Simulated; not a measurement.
One input on several machines: PBE cell relaxation, YOF (P4/nmm)

All times were clocked for whole runs of the program, start-up included, one run at a time with no other job on the machine: an Arm Neoverse N1 node (56 of its 64 cores, memory capped at 64 GiB); a node with four NVIDIA GB300 Max-Q cards and 144 Grace (Neoverse V2) cores; a node with four NVIDIA GB200 cards and 144 Grace (Neoverse V2) cores; a node with eight NVIDIA H100 80GB cards and 96 AMD EPYC 7R13 cores; an Intel Xeon 6975P-C node (Granite Rapids, 96 cores, 192 hardware threads, 360 GiB). Times and memory are rounded to two significant figures, and ratios are formed from the unrounded values. A row is a single run, so small differences between rows aren't established. System services beside the runs took up to 6 cores (rounded up). Runs with a thread on every core shared the cores with them. Precision is the program's default, which can work at lower precision in parts of a run. Card memory is the largest of readings taken every 0.4 s, so short peaks can be missed, and it isn't given for runs under about 3 s. It shows what a run took, which needn't be the least that it can run in: the program holds more work at once where threads and free memory allow.

Commands are shown without the flags for output files and display.

| Item | Value |
| --- | --- |
| atoms | 6 |
| valence electrons | 48 |
| cell volume | 79.99 Å³ |
| cutoff (chosen by the program) | 420 eV |
| k mesh | 21×21×15 |
| k points solved | 528 |
| symmetry operations used (translations within a supercell counted) | 16 |
| plane waves at Γ | 1539 |
| dense FFT grid | 27×27×40 |
| bands at the start | 30 |
| spin | none |
| first density | atoms corrected by the program's trained network |

The input file:

```yaml
crystal:
  lattice:
    - [3.832269, 0.000000, 0.000000]
    - [0.000000, 3.832269, 0.000000]
    - [0.000000, 0.000000, 5.446659]
  atoms:
    - { symbol: "Y", position: [0.500000, 0.000000, 0.711476] }
    - { symbol: "Y", position: [0.000000, 0.500000, 0.288524] }
    - { symbol: O, position: [0.000000, 0.000000, 0.500000] }
    - { symbol: O, position: [0.500000, 0.500000, 0.500000] }
    - { symbol: F, position: [0.500000, 0.500000, 0.000000] }
    - { symbol: F, position: [0.000000, 0.000000, 0.000000] }
kpoints:
  mp_grid: { grid: [21, 21, 15] }
basis: { xc_grid: 3 }
hamiltonian:
  xc: pbe
scf:
  occupations: { method: fixed }
relax:
  f_tol: 0.03
  max_steps: 60
  escape_saddle: false
  cell: {}
```

The log of this input tells: bands 30→29. «bands a→b»: once the levels showed a gap the program dropped high empty bands and went on with b of the a at the start.

```
           machine share                                                                           command  wall time  SCF clock  outside it  CPU time  SCF iterations  steps logged  threads  the cards share  host memory (GiB)  fullest card (GiB)
               1 × GB200                                  dft run input.yaml --backend cuda --devices 1      9.6 s      8.4 s       1.2 s   3.8 min              46             8       72                                 1.9                  16
               1 × GB300                                  dft run input.yaml --backend cuda --devices 1       15 s       14 s       1.3 s   6.2 min              46             8       72                                 2.0                  16
                1 × H100                                  dft run input.yaml --backend cuda --devices 1       13 s       11 s       2.0 s   3.2 min              46             8       48                                 1.5                  15
               2 × GB200                                  dft run input.yaml --backend cuda --devices 2      9.5 s      7.5 s       2.0 s   5.7 min              46             8     2×72         k points                2.7                 9.4
               2 × GB300                                  dft run input.yaml --backend cuda --devices 2       12 s      9.8 s       1.9 s   6.0 min              46             8     2×72         k points                2.8                 9.4
               4 × GB300                                  dft run input.yaml --backend cuda --devices 4       11 s      6.5 s       4.1 s   2.6 min              46             8     4×36         k points                3.7                 5.9
 56 threads, Neoverse N1  taskset -c 8-63 dft run input.yaml --threads 56 --backend cpu --max-ram 64GiB       22 s       21 s      0.58 s    18 min              47             8       56                                 2.0                    
96 threads, Xeon 6975P-C                                  dft run input.yaml --threads 96 --backend cpu      5.6 s      5.2 s      0.44 s   6.5 min              47             8       96                                 3.0
```

The SCF clock is the program's own. It runs from the start of the first SCF loop to the final result and holds forces, stress, later SCFs and response steps. Outside it lie start-up, exit and the set-up ahead of the first loop, which depends on the cell and the method.

SCF iterations are those that the program logged, summed over all steps and exchange cycles of a run; an SCF made in search of a lower state can go uncounted. Steps are those that the program logged; in a cell relaxation they include repeated solves of a cell already reached, such as on a fresh basis. In a relaxation the first is the start geometry and rejected trial steps count. The number of steps, and so the time, hangs on how far the start lies from the minimum, so it is no typical price of a relaxation.

Threads written as a×b are a pools of b host workers, as the log lists them; the log's own count of threads can differ.

The machines don't compute alike at the default precision: the logs show emulated matrix products on GB200 and GB300, and some doubles held as pairs of floats on GB300.

The runs on cards also kept host threads busy (see the CPU time), so differences between cards can come from their hosts too.

Among these rows the slowest by wall time (56 threads, Neoverse N1) takes 3.8 times as long as the fastest (96 threads, Xeon 6975P-C). Up to 38 % of a wall time lies outside the SCF clock (4 × GB300), so the wall times show the speed at the clocked work only in part. On the SCF clock alone the slowest (56 threads, Neoverse N1) takes 4.1 times as long as the fastest (96 threads, Xeon 6975P-C).

The gap on the SCF clock between 1 × GB300 and 1 × GB200 (14 s against 8.4 s) wasn't traced.

Problem. How long does the same input take on 4 × GB200 (dft run input.yaml --backend cuda --devices 4)?

Solution. 8.9 s, in 46 SCF iterations, about 7 % less than the time on 1 × GB200; peak host memory 3.5 GiB, 6.0 GiB on the fullest card. Of the wall time 5.1 s is on the SCF clock and 3.8 s outside. On the SCF clock alone it is 0.61 times that on 1 × GB200 (5.1 s against 8.4 s). The cards share k points, with 4 pools of 36 host workers by the log's list (its own count of threads can differ).
